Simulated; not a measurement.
All numbers below come from DFT PBE, scalar-relativistic, plane waves, PAW. Settings: cutoff 420 eV, Γ-centred meshes spaced at most about 0.3 Å⁻¹, and about 0.25 Å⁻¹ or finer for metals (2π included), Gaussian smearing. No spin polarisation.

All energies are static (0 K, no zero-point motion).

Two relaxed structures of AlRh:

A. Space group P-3m1 (No. 164), trigonal, a = 3.948 Å, c = 5.351 Å. Al has 3 Rh at 2.40 Å, 3 Al at 2.66 Å and 3 Rh at 3.11 Å; around Rh lie 3 Al at 2.40 Å, 1 Rh at 2.48 Å, 1 Rh at 2.87 Å and 3 Al at 3.11 Å.

B. Space group P4/mmm (No. 123), tetragonal, a = 2.681 Å, c = 4.778 Å. Around Al lie 2 Rh at 2.39 Å and 4 Al at 2.68 Å; around Rh lie 2 Al at 2.39 Å and 4 Rh at 2.68 Å.

**Question.** Which would you expect to be lower, and how large is the difference?

**Answer.** A is lower, by 0.40 eV/atom. A has space group P-3m1 (No. 164), 18.1 Å³/atom and no gap on its mesh; B has space group P4/mmm (No. 123), 17.2 Å³/atom and no gap. Counting all near atoms (those within 1.25 times the shortest distance at each site; a plus sign parts nearer from farther groups), A has Al 3+3, Rh 4+1 and B has Al 2+4, Rh 2+4. The lower one is the more open, so pressure narrows the difference. Both come from invented guesses. Shaken at random and relaxed again, A falls into a cell with the caesium chloride type, space group Pm-3m (No. 221), 0.99 eV/atom lower and the lowest form computed, so it is a saddle point or a shallow minimum.

Cells without such a test can be saddle points. Some types were kept out of the candidates beforehand, so the set may lack a known form.
